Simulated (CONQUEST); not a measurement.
Runs of CONQUEST 1.3 on WO3. The structure is cubic, space group Pm-3m (No. 221). The conventional cell has a = 3.806 Å, b = 3.806 Å, c = 3.806 Å, α = 90.00°, β = 90.00°, γ = 90.00°. Around W (site symmetry m-3m) lie 6 O at 1.90 Å. Around O (site symmetry 4/mmm) lie 2 W at 1.90 Å. The cell comes from a database or a generator and needn't be the stable form of this composition.

```csv
task,level,potentials or basis,spin,cell,k mesh,smearing,SCF tolerance,max steps of the ions,cell optimisation,other keys,gap on the mesh (eV),pressure (GPa),moment (μB),largest force (eV/Å)
band structure,PBEint,"PseudoDojo NC PBEsol, DZP, grid cutoff 250 Ha","collinear, random start",as given,7 × 7 × 7,fermi-dirac 0.05 eV,1e-06,-,-,SC.WaveDependentMetric = T,-,-,0.00,-
single point,PBEint,"PseudoDojo NC PBEsol, DZ, grid cutoff 120 Ha",off,"atoms moved at random, drawn with an rms of 0.02 Å",5 × 5 × 5,fermi-dirac 0.027 eV,1e-06,-,-,-,0.39,5.8,-,0.29
density of states,PBEsol,"PseudoDojo NC PBEsol, DZP, grid cutoff 120 Ha",off,as given,6 × 6 × 6,methfessel-paxton of order 1 0.05 eV,1e-06,-,-,-,(a),-,-,-
single point,PBEint,"PseudoDojo NC PBEsol, DZP, grid cutoff 250 Ha","collinear, random start",as given,7 × 7 × 7,fermi-dirac 0.05 eV,1e-06,-,-,SC.WaveDependentMetric = T,0.39,6.9,0.00,-
relaxation of cell and atoms,LDA-GTH,"PseudoDojo NC LDA, DZP, grid cutoff 120 Ha",off,"relaxed to 1 GPa from: atoms moved at random, drawn with an rms of 0.05 Å",4 × 4 × 4,fermi-dirac 0.027 eV,1e-07,25,edges and atoms together,-,1.28,1.0,-,0.03
```

**Question.** Estimate the missing entries.

**Answer.** (a) 0.30.

Caveats: spin-orbit coupling is left out, which moves the levels of the heavy elements; the basis of atomic orbitals isn't converged, which shifts pressures, moduli and gaps; the potentials were made for another functional, which shifts forces and pressure (some runs); an odd mesh through Γ misses points on the zone boundary, where band edges often lie (some runs); the atomic basis is small (some runs); only the three edges of the box relax, its angles stay right (some runs).

A k mesh can miss the band edges, and the runs leave out spin-orbit coupling on W.

Cost: 5 timed runs behind this needed 20 s to 19 min of wall time each (median 98 s), on one thread of Intel Xeon Platinum 8259CL (Skylake/Cascade Lake). Among them: PBEint band structure, 20 s; PBEint single point (2 runs), 32 s to 5 min each; LDA-GTH cell relaxation, 19 min. Launch command of the longest: `OMP_NUM_THREADS=1 Conquest`. Each time covers all that its run computed. The hosts were shared with other jobs, which can slow a run.
